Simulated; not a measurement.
# YMg (Pm-3m): electronic heat capacity and spin susceptibility from the density of states

Level of theory: DFT PBE, scalar-relativistic, plane waves, PAW.

Plane waves to 420 eV, a k mesh through Γ of 12×12×12 on the computed 2-atom cell and Gaussian smearing (0.10 eV); no spin polarisation.

Relaxed cell: Pm-3m, a = 3.803 Å, b = 3.803 Å, c = 3.803 Å, α = 90.00°, β = 90.00°, γ = 90.00°, 2 atoms in the primitive cell. Whether it is the stable form of this composition wasn't checked.

The density of states at the Fermi level is 3.127 states/eV in the cell of 2 atoms (1 formula unit; both spins, tetrahedra on a 18×18×18 mesh).

Problem. What Sommerfeld coefficient and Pauli susceptibility does this give?

Solution. Per formula unit N(E_F) = 3.127 states/eV. γ = (π²/3) k_B² N(E_F) N_A = 2.357 mJ/(mol K²) per state/eV, so γ = 7.4 mJ/(mol K²), a mole of formula units. χ_P = μ_B² N(E_F) N_A = 3.23×10⁻⁵ emu/mol per state/eV gives 10.1×10⁻⁵ emu/mol. This is the bare band result: a measured γ of the same phase is as a rule larger by a factor 1 + λ from phonons and spin fluctuations, the spin part of χ is larger by the Stoner factor, and a measured χ also holds orbital and core terms. N(E_F) at one energy is sensitive to the mesh where the density of states has sharp peaks.

Cost: 1 run of about 0.3 core-minutes, on Arm Neoverse V1 (shared hosts).